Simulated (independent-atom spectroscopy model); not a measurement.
**SrSc2O4: spectra and optical constants from atomic data**

Ahead of a measurement on SrSc2O4, estimate its thin-foil X-ray spectrum and its fluorescence spectrum.

Program: independent-atom spectroscopy model, version 2. Model: independent atoms, textbook formulas over atomic cross sections; no chemical shifts or fine structure; level and line energies, yields and scattering factors come from tables. All values are calculated, but those marked as tabulated.

### Step 1. Composition and density

* formula: SrSc2O4
* density: 4.568 g/cm³ (from a DFT-relaxed cell)
* molar mass: 241.53 g/mol
* atoms per volume: 79.7 per nm³

```csv
element,atoms (%),mass (%)
Sr,14.3,36.3
Sc,28.6,37.2
O,57.1,26.5
```

### Step 2. Thin-foil X-ray spectrum

Model: thin-foil X-ray emission: photons = atoms x relativistic binary-encounter-Bethe cross section (averaged denominator) with Coster-Kronig feeding x tabulated yield and branching; no absorption or detector response; main K, L (from Ca) and M (from Gd) lines over 0.5 percent, close pairs merged.

Input values:

```json
{
  "elements": ["Sr", "Sc", "O"],
  "counts": [1, 2, 4],
  "density": 4.568,
  "beam_energy": 300.0,
  "range_end": 40
}
```

Units: density in g/cm³, beam_energy in keV, range_end in keV.

### Step 3. X-ray fluorescence of a thick sample

Model: primary fluorescence of a thick sample under monochromatic X-rays (Sherman equation, cascade cross sections of xraylib); no secondary enhancement or detector response; lines over 1 keV and 0.3 percent, close pairs merged; depth is the 1/e depth of the way in and out.

Input values:

```json
{
  "elements": ["Sr", "Sc", "O"],
  "counts": [1, 2, 4],
  "density": 4.568,
  "photon_energy": 30.0,
  "incidence_angle": 60,
  "take_off_angle": 40
}
```

Units: density in g/cm³, photon_energy in keV, incidence_angle in degrees, take_off_angle in degrees.

What does the calculation give? Wanted: strongest thin-foil line; strongest fluorescence line; depth of that line.

**Answer**, as computed:

```
                   quantity                value
   strongest thin-foil line  Sc Kα1+2, 4.089 keV
strongest fluorescence line  Sr Kα1+2, 14.14 keV
         depth of that line              46.0 μm
```

The strongest feature of the thin-foil spectrum is Sc Kα1+2 at 4.089 keV. With 29 % of the atoms, Sc carries 41 % of the listed signal. O Kα1+2 follows closely at 97 %. Sc Lα1+2 and O Kα1+2 lie only 130 eV apart and may overlap, as may others. In the fluorescence the strongest is Sr Kα1+2 at 14.14 keV; Sr gives over 99 % of the summed signal with 14 % of the atoms. O shows nothing within the model's range and threshold. Independent atoms give no chemical shifts, near-edge structure or detector effects.
